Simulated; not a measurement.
**AlGaN2: a line through an energy map**

How does the energy of AlGaN2 (P-4m2, No. 115; 4 atoms in the cell) vary with strain +e along z and -e/2 along x and y, at amplitude of mode 4 (252 cm⁻¹) = −0.149 Å?

Computed with an electronic-structure code (DFT PBEsol, scalar-relativistic, plane waves, PAW, unless a step's input says otherwise).

9 further runs of the same task are left out: 9 set aside as unsound or not needed.

## Step 1: Starting point

The structure is tetragonal, space group P-4m2 (No. 115). Conventional cell: a = 3.143 Å, b = 3.143 Å, c = 4.423 Å, α = 90.00°, β = 90.00°, γ = 90.00°. Al (site symmetry -4m2) has 4 N at 1.90 Å as nearest neighbours. Ga (site symmetry -4m2) is surrounded by 4 N at 1.95 Å. N (site symmetry 2mm) has 2 Al at 1.90 Å and 2 Ga at 1.95 Å as nearest neighbours.

As a file:

```cif
data_structure
_symmetry_space_group_name_H-M 'P 1'
_symmetry_Int_Tables_number 1
_cell_length_a 3.1427
_cell_length_b 3.1427
_cell_length_c 4.4229
_cell_angle_alpha 90.000
_cell_angle_beta 90.000
_cell_angle_gamma 90.000
_cell_volume 43.68
loop_
_atom_site_label
_atom_site_type_symbol
_atom_site_fract_x
_atom_site_fract_y
_atom_site_fract_z
_atom_site_occupancy
Al1 Al 0.50000 0.50000 0.50000 1
Ga1 Ga 0.00000 0.00000 0.00000 1
N1 N 0.50000 0.00000 0.73965 1
N2 N 0.00000 0.50000 0.26035 1
```

It goes back to an entry of the Materials Project, which need not be the stable form.

It is the result of an earlier relaxation at this level (volume 10.92 Å³/atom; gap on the mesh: 2.78 eV).

## Step 2: Plan of the line

The energy is mapped over a normal mode and a strain (zone-centre modes of the cell shown) (x along [1 0 0], y along [0 1 0], z along [0 0 1] of the conventional cell).

The axes are (1) amplitude of mode 4 (252 cm⁻¹), largest displacement in the unstrained cell: 11 values from −0.149 Å; (2) strain +e along z and -e/2 along x and y: 7 values from −7.00 %.

Nothing else is relaxed (the pattern is fixed in fractional coordinates). Energies count from the relaxed high-symmetry cell. Points are written as (first, second).

The modes come from a phonon run on the reference cell, made beforehand.

Displacement patterns for an amplitude of 1 (Å):

| atom | x1 | y1 | z1 |
| --- | --- | --- | --- |
| Al1 | 1.000 | 0.000 | 0.000 |
| Ga2 | -0.540 | 0.000 | 0.000 |
| N3 | -0.100 | 0.000 | 0.000 |
| N4 | 0.863 | 0.000 | 0.000 |

## Step 3: Point (−0.149 Å, −4.67 %)

input.yaml

```yaml
crystal:
  lattice:
    - [3.2160343142, 0.0, 0.0]
    - [0.0, 3.2160343142, 0.0]
    - [0.0, 0.0, 4.2163645955]
  atoms:
    - { symbol: Al, position: [0.4525878349, 0.5, 0.5] }
    - { symbol: Ga, position: [0.0256098193, 0.0, 0.0] }
    - { symbol: "N", position: [0.5047512605, 0.0, 0.7396491362] }
    - { symbol: "N", position: [-0.0409003483, 0.5, 0.2603508638] }
basis:
  ecutwfc: 520.0
kpoints:
  mp_grid: { grid: [8, 8, 6] }
hamiltonian:
  xc: pbesol
scf:
  occupations: { method: gaussian, width: 0.05 }
output:
  forces: true
  stress: true
  eigenvalues: true
```

Run with:

```bash
$ dft run input.yaml --threads 1 --pin off --max-ram 2048MiB --backend cpu --events-out ev --progress --plain --runs-dir out
```

The session goes on with these runs: the other points of the line.

**Question.** What will these runs give? Wanted: for each run, strain +e along z and -e/2 along x and y; energy; slope; pressure; largest force on an atom.

The runs gave:

| strain +e along z and -e/2 along x and y (%) | step | energy (meV) | slope (meV per %) | pressure (GPa) | band gap on the k-mesh (eV) | largest force on an atom (eV/Å) |
| --- | --- | --- | --- | --- | --- | --- |
| −7.00 | – | 288 | −33 | −0.38 | 2.62 | 1.53 |
| −4.67 | 3 | 221 | −25 | −0.28 | 2.70 | 1.47 |
| −2.33 | 4 | 173 | −15 | −0.22 | 2.70 | 1.40 |
| 0.00 | 5 | 150 | −4 | −0.20 | 2.66 | 1.33 |
| 2.33 | 6 | 155 | 9 | −0.19 | 2.62 | 1.26 |
| 4.67 | 7 | 192 | 24 | −0.18 | 2.56 | 1.19 |
| 7.00 | 8 | 266 | 40 | −0.16 | 2.48 | 1.12 |

Energies count from the relaxed high-symmetry cell. Rows without a step come from runs not printed here or follow by symmetry. Slopes come from the forces (and the stress, where the cell changes), not from differences of energies.

**Reading.** Along the line the energy is lowest at 0.00 %, 150 meV from the zero. A fit to energies and slopes at the lowest point and its two neighbours puts the minimum at 0.816 %, with a curvature of about 5.4 meV per %². The highest point computed, at −7.00 %, lies 138 meV above the lowest. This is one cut through a surface in two coordinates; the map's lowest point lies off it.

The gaps are Kohn-Sham values of a semilocal functional, not quasiparticle or optical gaps. Such gaps usually fall short of the measured ones.

Time and hardware: 8 timed runs behind this (inputs of 4 atoms) took 9.1 s to 6.3 min of wall time each (median 11 s), on one thread of Arm Neoverse V2. For example: PBEsol single point (6 runs), 9.1 to 13 s each; PBEsol cell relaxation, 21 s. The times give a sense of scale, and aren't a controlled comparison. The hosts were shared, and the program was a development build.
